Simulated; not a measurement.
# CsPbF3: enthalpy against pressure

CsPbF3, Pm-3m, a = 4.905 Å. The structure is a COD entry; whether it is the stable form wasn't checked. The program: PBE, PAW, 420 eV, Γ-centred 6×6×6 mesh on 5 atoms, Gaussian smearing 0.02 eV; no spin polarisation. Cell and atoms are relaxed at each pressure, and no other structure is tried, so the rows at high pressure may lie past a change of phase. y is the enthalpy over the state at zero pressure; there V0 = 23.608 Å³/atom. The pressures are the targets, met within 0.06 GPa.

| P (GPa) | y (eV/atom) |
| --- | --- |
| -3.0 | -0.4626 |
| 0.0 | 0.0000 |
| 3.0 | 0.4273 |
| 8.0 | 1.0893 |
| 15.0 | ? |
| 30.0 | 3.6053 |
| 60.0 | 6.5154 |

**Question.** Fit y = c1 P + c2 P² + c3 P³ to the other rows, say what c1 and c2 mean, and predict the missing value.

**Answer.** Least squares on the rows shown. y = 0.14567 P − 0.0010851 P² + 7.7862×10⁻⁶ P³. Since dH/dP = V, c1 is V0: 0.14567 eV/GPa × 160.2 = 23.336 Å³ against 23.608; c2 = −V0/(2B0) gives B0 = 67 GPa, where a Birch–Murnaghan fit to the volumes of the same runs (not shown) gives 39 GPa: a cubic over this range folds the higher terms into c2. Above P = −c2/(3 c3) = 46 GPa the cubic's slope, the volume, would rise with pressure, so the form fails there. At P = 15.0 the fit asked for gives 1.9672 eV/atom. The run gave 1.9452 eV/atom, so the fit is 0.0220 eV/atom too high, 0.32 % of the span of the series, against an rms of 0.0085 eV/atom on the fitted rows. With a term in P⁴ added, a fit to the same known rows predicts 1.9318 eV/atom, a smaller miss on the other side.

Spin–orbit coupling is left out, which can shift energies with elements as heavy as these.

Symmetry holds off the tilts and polar distortions that many cubic perovskites undergo.

Time and hardware: 12 of the runs behind this (inputs of 5 atoms) needed 6.6 to 29 s of wall time each (median 9.5 s), on one thread of Arm Neoverse V1. For example: PBE cell relaxation, 10 s. Launch command: `dft run input.yaml --threads 1 --pin off --max-ram 2560MiB --backend cpu --events-out ev --progress --plain --runs-dir out`. The hosts were shared, so the times are rough. The program was a development build.
